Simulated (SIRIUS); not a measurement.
# Li2Se (Fm-3m) in SIRIUS: further runs, part 2 of 2

SIRIUS 7.12.0. Earlier steps stand in the parts before.

**5. Equation of state, PBEsol, 18.05 Å³/atom**

sirius.json reads:

```json
{
  "control": {
    "processing_unit": "cpu",
    "std_evp_solver_name": "lapack",
    "gen_evp_solver_name": "lapack",
    "verbosity": 2,
    "print_forces": false,
    "ortho_rf": true,
    "use_second_variation": true,
    "rmt_max": 3.0,
    "num_bands_to_print": 22,
    "save_wf": true
  },
  "parameters": {
    "electronic_structure_method": "full_potential_lapwlo",
    "xc_functionals": ["XC_GGA_X_PBE_SOL", "XC_GGA_C_PBE_SOL"],
    "core_relativity": "dirac",
    "valence_relativity": "iora",
    "num_fv_states": 22,
    "smearing": "fermi_dirac",
    "smearing_width": 0.0018374661,
    "pw_cutoff": 20,
    "gk_cutoff": 3.5,
    "lmax_apw": 10,
    "lmax_rho": 8,
    "lmax_pot": 8,
    "num_mag_dims": 0,
    "auto_rmt": 0,
    "ngridk": [8, 8, 8],
    "shiftk": [0, 0, 0],
    "num_dft_iter": 80,
    "energy_tol": 1e-07,
    "density_tol": 1e-05,
    "use_symmetry": true
  },
  "settings": {"tol_ne": 1e-10},
  "iterative_solver": {"type": "exact"},
  "mixer": {"type": "anderson", "beta": 0.5, "max_history": 8},
  "unit_cell": {
    "lattice_vectors": [[0.0, 5.6739026892, 5.6739026892], [5.6739026892, 0.0, 5.6739026892], [5.6739026892, 5.6739026892, 0.0]],
    "atom_types": ["Li", "Se"],
    "atom_files": {"Li": "Li.json", "Se": "Se.json"},
    "atoms": {"Li": [[0.75, 0.75, 0.75], [0.25, 0.25, 0.25]], "Se": [[0.0, 0.0, 0.0]]}
  }
}
```

Li.json reads:

```json
{
  "name": "lithium",
  "symbol": "Li",
  "number": 3,
  "mass": 6.941,
  "rmin": 1e-06,
  "rmt": 2.0,
  "nrmt": 800,
  "rinf": 22.46,
  "core": "",
  "valence": [
    {"basis": [{"enu": -0.15, "dme": 0, "n": 0, "auto": 0}, {"enu": -0.15, "dme": 1, "n": 0, "auto": 0}]},
    {"l": 0, "n": 1, "basis": [{"enu": -0.05, "dme": 0, "n": 0, "auto": 0}]},
    {"l": 1, "n": 2, "basis": [{"enu": -0.05, "dme": 0, "n": 0, "auto": 0}]},
    {"l": 2, "n": 3, "basis": [{"enu": -0.05, "dme": 0, "n": 0, "auto": 0}]},
    {"l": 3, "n": 4, "basis": [{"enu": -0.05, "dme": 0, "n": 0, "auto": 0}]}
  ],
  "lo": [
    {"l": 0, "basis": [{"enu": -0.05, "dme": 0, "n": 0, "auto": 0}, {"enu": -0.05, "dme": 1, "n": 0, "auto": 0}]},
    {
      "l": 0,
      "basis": [{"enu": -1.8227, "dme": 0, "n": 1, "auto": 1}, {"enu": -1.8227, "dme": 1, "n": 1, "auto": 1}]
    },
    {
      "l": 0,
      "basis": [{"enu": -1.8227, "dme": 1, "n": 1, "auto": 1}, {"enu": -0.05, "dme": 0, "n": 0, "auto": 0}]
    },
    {"l": 0, "basis": [{"enu": -0.05, "dme": 0, "n": 0, "auto": 0}, {"enu": 3.95, "dme": 0, "n": 0, "auto": 0}]},
    {"l": 1, "basis": [{"enu": -0.05, "dme": 0, "n": 0, "auto": 0}, {"enu": -0.05, "dme": 1, "n": 0, "auto": 0}]},
    {"l": 1, "basis": [{"enu": -0.05, "dme": 1, "n": 0, "auto": 0}, {"enu": -0.05, "dme": 2, "n": 0, "auto": 0}]},
    {"l": 1, "basis": [{"enu": -0.05, "dme": 0, "n": 0, "auto": 0}, {"enu": 3.4, "dme": 0, "n": 0, "auto": 0}]},
    {"l": 2, "basis": [{"enu": -0.05, "dme": 0, "n": 0, "auto": 0}, {"enu": -0.05, "dme": 1, "n": 0, "auto": 0}]},
    {"l": 2, "basis": [{"enu": -0.05, "dme": 1, "n": 0, "auto": 0}, {"enu": -0.05, "dme": 2, "n": 0, "auto": 0}]},
    {"l": 3, "basis": [{"enu": -0.05, "dme": 0, "n": 0, "auto": 0}, {"enu": -0.05, "dme": 1, "n": 0, "auto": 0}]}
  ],
  "free_atom": [... radial grid and density of the free atom, the start of the SCF ...]
}
```

Se.json reads:

```json
{
  "name": "selenium",
  "symbol": "Se",
  "number": 34,
  "mass": 78.96,
  "rmin": 1e-06,
  "rmt": 2.4,
  "nrmt": 800,
  "rinf": 13.6,
  "core": "1s2s2p3s",
  "valence": [
    {"basis": [{"enu": -0.15, "dme": 0, "n": 0, "auto": 0}, {"enu": -0.15, "dme": 1, "n": 0, "auto": 0}]},
    {"l": 0, "n": 1, "basis": [{"enu": -0.1983, "dme": 0, "n": 0, "auto": 0}]},
    {"l": 1, "n": 2, "basis": [{"enu": -0.05, "dme": 0, "n": 0, "auto": 0}]},
    {"l": 2, "n": 3, "basis": [{"enu": -0.05, "dme": 0, "n": 0, "auto": 0}]},
    {"l": 3, "n": 4, "basis": [{"enu": -0.05, "dme": 0, "n": 0, "auto": 0}]}
  ],
  "lo": [
    {
      "l": 0,
      "basis": [{"enu": -0.1983, "dme": 0, "n": 0, "auto": 0}, {"enu": -0.1983, "dme": 1, "n": 0, "auto": 0}]
    },
    {
      "l": 0,
      "basis": [{"enu": -0.1983, "dme": 1, "n": 0, "auto": 0}, {"enu": -0.1983, "dme": 2, "n": 0, "auto": 0}]
    },
    {
      "l": 0,
      "basis": [{"enu": -0.1983, "dme": 0, "n": 0, "auto": 0}, {"enu": 1.885, "dme": 0, "n": 0, "auto": 0}]
    },
    {"l": 1, "basis": [{"enu": -0.05, "dme": 0, "n": 0, "auto": 0}, {"enu": -0.05, "dme": 1, "n": 0, "auto": 0}]},
    {
      "l": 1,
      "basis": [{"enu": -5.4106, "dme": 0, "n": 3, "auto": 1}, {"enu": -5.4106, "dme": 1, "n": 3, "auto": 1}]
    },
    {
      "l": 1,
      "basis": [{"enu": -5.4106, "dme": 1, "n": 3, "auto": 1}, {"enu": -0.05, "dme": 0, "n": 0, "auto": 0}]
    },
    {
      "l": 1,
      "basis": [{"enu": -0.05, "dme": 0, "n": 0, "auto": 0}, {"enu": 3.1444, "dme": 0, "n": 0, "auto": 0}]
    },
    {"l": 2, "basis": [{"enu": -0.05, "dme": 0, "n": 0, "auto": 0}, {"enu": -0.05, "dme": 1, "n": 0, "auto": 0}]},
    {
      "l": 2,
      "basis": [{"enu": -1.7695, "dme": 0, "n": 3, "auto": 1}, {"enu": -1.7695, "dme": 1, "n": 3, "auto": 1}]
    },
    {
      "l": 2,
      "basis": [{"enu": -1.7695, "dme": 1, "n": 3, "auto": 1}, {"enu": -0.05, "dme": 0, "n": 0, "auto": 0}]
    },
    {
      "l": 2,
      "basis": [{"enu": -0.05, "dme": 0, "n": 0, "auto": 0}, {"enu": 3.5611, "dme": 0, "n": 0, "auto": 0}]
    },
    {"l": 3, "basis": [{"enu": -0.05, "dme": 0, "n": 0, "auto": 0}, {"enu": -0.05, "dme": 1, "n": 0, "auto": 0}]},
    {
      "l": 3,
      "basis": [{"enu": -0.05, "dme": 0, "n": 0, "auto": 0}, {"enu": 2.9708, "dme": 0, "n": 0, "auto": 0}]
    }
  ],
  "free_atom": [... radial grid and density of the free atom, the start of the SCF ...]
}
```

sirius_start.json reads:

```json
{
  "control": {
    "processing_unit": "cpu",
    "std_evp_solver_name": "lapack",
    "gen_evp_solver_name": "lapack",
    "verbosity": 1,
    "print_forces": false,
    "ortho_rf": true,
    "use_second_variation": true,
    "rmt_max": 3.0,
    "num_bands_to_print": 22,
    "save_wf": false
  },
  "parameters": {
    "electronic_structure_method": "full_potential_lapwlo",
    "xc_functionals": ["XC_LDA_X", "XC_LDA_C_PW"],
    "core_relativity": "dirac",
    "valence_relativity": "iora",
    "num_fv_states": 22,
    "smearing": "fermi_dirac",
    "smearing_width": 0.0055123983,
    "pw_cutoff": 20,
    "gk_cutoff": 2.8,
    "lmax_apw": 10,
    "lmax_rho": 8,
    "lmax_pot": 8,
    "num_mag_dims": 0,
    "auto_rmt": 0,
    "ngridk": [3, 3, 3],
    "shiftk": [0, 0, 0],
    "num_dft_iter": 30,
    "energy_tol": 0.01,
    "density_tol": 0.05,
    "use_symmetry": true
  },
  "settings": {"tol_ne": 1e-10},
  "iterative_solver": {"type": "exact"},
  "mixer": {"type": "anderson", "beta": 0.5, "max_history": 8},
  "unit_cell": {
    "lattice_vectors": [[0.0, 5.6739026892, 5.6739026892], [5.6739026892, 0.0, 5.6739026892], [5.6739026892, 5.6739026892, 0.0]],
    "atom_types": ["Li", "Se"],
    "atom_files": {"Li": "Li.json", "Se": "Se.json"},
    "atoms": {"Li": [[0.75, 0.75, 0.75], [0.25, 0.25, 0.25]], "Se": [[0.0, 0.0, 0.0]]}
  }
}
```

Command:

```console
$ OMP_NUM_THREADS=1 sirius.scf --input=sirius_start.json --output=start.json
$ OMP_NUM_THREADS=1 sirius.scf --input=sirius.json --output=output.json --task=1
```

Wall time 59 s (1 thread of Arm Neoverse V1, shared host); peak memory 0.5 GiB.

It converged, with:

* Free energy: -66494.5078 eV
* Band gap on the k mesh: 2.84 eV, indirect (least direct gap 3.24 eV)
* All electrons inside the program's atomic spheres: Se 32.59; Li 2.23 (radii Li 2.0, Se 2.4 bohr)

**6. Equation of state, PBEsol, 18.41 Å³/atom (volume scaled by 1.02)**

sirius.json: that of step 5 with these lines changed.

```diff
@@ -39,3 +39,3 @@
   "unit_cell": {
-    "lattice_vectors": [[0.0, 5.6739026892, 5.6739026892], [5.6739026892, 0.0, 5.6739026892], [5.6739026892, 5.6739026892, 0.0]],
+    "lattice_vectors": [[0.0, 5.7114792989, 5.7114792989], [5.7114792989, 0.0, 5.7114792989], [5.7114792989, 5.7114792989, 0.0]],
     "atom_types": ["Li", "Se"],
```

Li.json is that of step 5.

Se.json is that of step 5.

sirius_start.json: that of step 5 with these lines changed.

```diff
@@ -39,3 +39,3 @@
   "unit_cell": {
-    "lattice_vectors": [[0.0, 5.6739026892, 5.6739026892], [5.6739026892, 0.0, 5.6739026892], [5.6739026892, 5.6739026892, 0.0]],
+    "lattice_vectors": [[0.0, 5.7114792989, 5.7114792989], [5.7114792989, 0.0, 5.7114792989], [5.7114792989, 5.7114792989, 0.0]],
     "atom_types": ["Li", "Se"],
```

Potentials or basis: all-electron FP-LAPW, apw+lo standard.

Command:

```console
$ OMP_NUM_THREADS=1 sirius.scf --input=sirius_start.json --output=start.json
$ OMP_NUM_THREADS=1 sirius.scf --input=sirius.json --output=output.json --task=1
```

It took 62 s on 1 thread of Arm Neoverse V1, shared host; peak memory 0.51 GiB.

Results (log left out):

```
Free energy                                       : -66494.4988 eV
Band gap on the k mesh                            : 2.86 eV, indirect (least direct gap 3.16 eV)
All electrons inside the program's atomic spheres : Se 32.58; Li 2.22 (radii Li 2.0, Se 2.4 bohr)
```

**7. Equation of state, PBEsol, 18.77 Å³/atom (volume scaled by 1.04)**

sirius.json: that of step 6 with these lines changed.

```diff
@@ -39,3 +39,3 @@
   "unit_cell": {
-    "lattice_vectors": [[0.0, 5.7114792989, 5.7114792989], [5.7114792989, 0.0, 5.7114792989], [5.7114792989, 5.7114792989, 0.0]],
+    "lattice_vectors": [[0.0, 5.748567866, 5.748567866], [5.748567866, 0.0, 5.748567866], [5.748567866, 5.748567866, 0.0]],
     "atom_types": ["Li", "Se"],
```

Li.json is that of step 6.

Se.json is that of step 6.

sirius_start.json: that of step 6 with these lines changed.

```diff
@@ -39,3 +39,3 @@
   "unit_cell": {
-    "lattice_vectors": [[0.0, 5.7114792989, 5.7114792989], [5.7114792989, 0.0, 5.7114792989], [5.7114792989, 5.7114792989, 0.0]],
+    "lattice_vectors": [[0.0, 5.748567866, 5.748567866], [5.748567866, 0.0, 5.748567866], [5.748567866, 5.748567866, 0.0]],
     "atom_types": ["Li", "Se"],
```

Command:

```console
$ OMP_NUM_THREADS=1 sirius.scf --input=sirius_start.json --output=start.json
$ OMP_NUM_THREADS=1 sirius.scf --input=sirius.json --output=output.json --task=1
```

It took 62 s on 1 thread of Arm Neoverse V1, shared host; peak memory 0.51 GiB.

It converged, with:

- Free energy: -66494.4862 eV
- Band gap on the k mesh: 2.87 eV, indirect (least direct gap 3.08 eV)
- All electrons inside the program's atomic spheres: Se 32.57; Li 2.22 (radii Li 2.0, Se 2.4 bohr)

**8. Equation of state, PBEsol, 19.13 Å³/atom (volume scaled by 1.06)**

sirius.json: that of step 7 with these lines changed.

```diff
@@ -39,3 +39,3 @@
   "unit_cell": {
-    "lattice_vectors": [[0.0, 5.748567866, 5.748567866], [5.748567866, 0.0, 5.748567866], [5.748567866, 5.748567866, 0.0]],
+    "lattice_vectors": [[0.0, 5.785183935, 5.785183935], [5.785183935, 0.0, 5.785183935], [5.785183935, 5.785183935, 0.0]],
     "atom_types": ["Li", "Se"],
```

Li.json reads:

```json
{
  "name": "lithium",
  "symbol": "Li",
  "number": 3,
  "mass": 6.941,
  "rmin": 1e-06,
  "rmt": 2.0,
  "nrmt": 800,
  "rinf": 22.46,
  "core": "",
  "valence": [
    {"basis": [{"enu": -0.16, "dme": 0, "n": 0, "auto": 0}, {"enu": -0.16, "dme": 1, "n": 0, "auto": 0}]},
    {"l": 0, "n": 1, "basis": [{"enu": -0.06, "dme": 0, "n": 0, "auto": 0}]},
    {"l": 1, "n": 2, "basis": [{"enu": -0.06, "dme": 0, "n": 0, "auto": 0}]},
    {"l": 2, "n": 3, "basis": [{"enu": -0.06, "dme": 0, "n": 0, "auto": 0}]},
    {"l": 3, "n": 4, "basis": [{"enu": -0.06, "dme": 0, "n": 0, "auto": 0}]}
  ],
  "lo": [
    {"l": 0, "basis": [{"enu": -0.06, "dme": 0, "n": 0, "auto": 0}, {"enu": -0.06, "dme": 1, "n": 0, "auto": 0}]},
    {
      "l": 0,
      "basis": [{"enu": -1.8327, "dme": 0, "n": 1, "auto": 1}, {"enu": -1.8327, "dme": 1, "n": 1, "auto": 1}]
    },
    {
      "l": 0,
      "basis": [{"enu": -1.8327, "dme": 1, "n": 1, "auto": 1}, {"enu": -0.06, "dme": 0, "n": 0, "auto": 0}]
    },
    {"l": 0, "basis": [{"enu": -0.06, "dme": 0, "n": 0, "auto": 0}, {"enu": 3.94, "dme": 0, "n": 0, "auto": 0}]},
    {"l": 1, "basis": [{"enu": -0.06, "dme": 0, "n": 0, "auto": 0}, {"enu": -0.06, "dme": 1, "n": 0, "auto": 0}]},
    {"l": 1, "basis": [{"enu": -0.06, "dme": 1, "n": 0, "auto": 0}, {"enu": -0.06, "dme": 2, "n": 0, "auto": 0}]},
    {"l": 1, "basis": [{"enu": -0.06, "dme": 0, "n": 0, "auto": 0}, {"enu": 3.39, "dme": 0, "n": 0, "auto": 0}]},
    {"l": 2, "basis": [{"enu": -0.06, "dme": 0, "n": 0, "auto": 0}, {"enu": -0.06, "dme": 1, "n": 0, "auto": 0}]},
    {"l": 2, "basis": [{"enu": -0.06, "dme": 1, "n": 0, "auto": 0}, {"enu": -0.06, "dme": 2, "n": 0, "auto": 0}]},
    {"l": 3, "basis": [{"enu": -0.06, "dme": 0, "n": 0, "auto": 0}, {"enu": -0.06, "dme": 1, "n": 0, "auto": 0}]}
  ],
  "free_atom": [... radial grid and density of the free atom, the start of the SCF ...]
}
```

Se.json reads:

```json
{
  "name": "selenium",
  "symbol": "Se",
  "number": 34,
  "mass": 78.96,
  "rmin": 1e-06,
  "rmt": 2.4,
  "nrmt": 800,
  "rinf": 13.6,
  "core": "1s2s2p3s",
  "valence": [
    {"basis": [{"enu": -0.16, "dme": 0, "n": 0, "auto": 0}, {"enu": -0.16, "dme": 1, "n": 0, "auto": 0}]},
    {"l": 0, "n": 1, "basis": [{"enu": -0.2084, "dme": 0, "n": 0, "auto": 0}]},
    {"l": 1, "n": 2, "basis": [{"enu": -0.06, "dme": 0, "n": 0, "auto": 0}]},
    {"l": 2, "n": 3, "basis": [{"enu": -0.06, "dme": 0, "n": 0, "auto": 0}]},
    {"l": 3, "n": 4, "basis": [{"enu": -0.06, "dme": 0, "n": 0, "auto": 0}]}
  ],
  "lo": [
    {
      "l": 0,
      "basis": [{"enu": -0.2084, "dme": 0, "n": 0, "auto": 0}, {"enu": -0.2084, "dme": 1, "n": 0, "auto": 0}]
    },
    {
      "l": 0,
      "basis": [{"enu": -0.2084, "dme": 1, "n": 0, "auto": 0}, {"enu": -0.2084, "dme": 2, "n": 0, "auto": 0}]
    },
    {
      "l": 0,
      "basis": [{"enu": -0.2084, "dme": 0, "n": 0, "auto": 0}, {"enu": 1.875, "dme": 0, "n": 0, "auto": 0}]
    },
    {"l": 1, "basis": [{"enu": -0.06, "dme": 0, "n": 0, "auto": 0}, {"enu": -0.06, "dme": 1, "n": 0, "auto": 0}]},
    {
      "l": 1,
      "basis": [{"enu": -5.4206, "dme": 0, "n": 3, "auto": 1}, {"enu": -5.4206, "dme": 1, "n": 3, "auto": 1}]
    },
    {
      "l": 1,
      "basis": [{"enu": -5.4206, "dme": 1, "n": 3, "auto": 1}, {"enu": -0.06, "dme": 0, "n": 0, "auto": 0}]
    },
    {
      "l": 1,
      "basis": [{"enu": -0.06, "dme": 0, "n": 0, "auto": 0}, {"enu": 3.1344, "dme": 0, "n": 0, "auto": 0}]
    },
    {"l": 2, "basis": [{"enu": -0.06, "dme": 0, "n": 0, "auto": 0}, {"enu": -0.06, "dme": 1, "n": 0, "auto": 0}]},
    {
      "l": 2,
      "basis": [{"enu": -1.7795, "dme": 0, "n": 3, "auto": 1}, {"enu": -1.7795, "dme": 1, "n": 3, "auto": 1}]
    },
    {
      "l": 2,
      "basis": [{"enu": -1.7795, "dme": 1, "n": 3, "auto": 1}, {"enu": -0.06, "dme": 0, "n": 0, "auto": 0}]
    },
    {
      "l": 2,
      "basis": [{"enu": -0.06, "dme": 0, "n": 0, "auto": 0}, {"enu": 3.5511, "dme": 0, "n": 0, "auto": 0}]
    },
    {"l": 3, "basis": [{"enu": -0.06, "dme": 0, "n": 0, "auto": 0}, {"enu": -0.06, "dme": 1, "n": 0, "auto": 0}]},
    {
      "l": 3,
      "basis": [{"enu": -0.06, "dme": 0, "n": 0, "auto": 0}, {"enu": 2.9608, "dme": 0, "n": 0, "auto": 0}]
    }
  ],
  "free_atom": [... radial grid and density of the free atom, the start of the SCF ...]
}
```

sirius_start.json: that of step 7 with these lines changed.

```diff
@@ -39,3 +39,3 @@
   "unit_cell": {
-    "lattice_vectors": [[0.0, 5.748567866, 5.748567866], [5.748567866, 0.0, 5.748567866], [5.748567866, 5.748567866, 0.0]],
+    "lattice_vectors": [[0.0, 5.785183935, 5.785183935], [5.785183935, 0.0, 5.785183935], [5.785183935, 5.785183935, 0.0]],
     "atom_types": ["Li", "Se"],
```

Command:

```console
$ OMP_NUM_THREADS=1 sirius.scf --input=sirius_start.json --output=start.json
$ OMP_NUM_THREADS=1 sirius.scf --input=sirius.json --output=output.json --task=1
```

It took 64 s on 1 thread of Arm Neoverse V1, shared host; peak memory 0.53 GiB.

It converged, with:

* Free energy: -66494.4700 eV
* Band gap on the k mesh: 2.88 eV, indirect (least direct gap 3.00 eV)
* All electrons inside the program's atomic spheres: Se 32.56; Li 2.21 (radii Li 2.0, Se 2.4 bohr)

**9. Equation of state, PBEsol**

Potentials or basis: all-electron FP-LAPW, apw+lo standard.

This step only gathers the single runs of the series.

Results:

| Property | Result |
| --- | --- |
| Equilibrium volume | 17.50 Å³/atom |
| Bulk modulus | 36 GPa |
| Pressure derivative of the bulk modulus | 4.4 |

Energy against volume, from the lowest point:
```csv
volume (Å³/atom),energy (meV/atom)
16.962,1.76
17.323,0.02
17.684,0.00
18.045,1.60
18.406,4.60
18.767,8.82
19.128,14.21
```
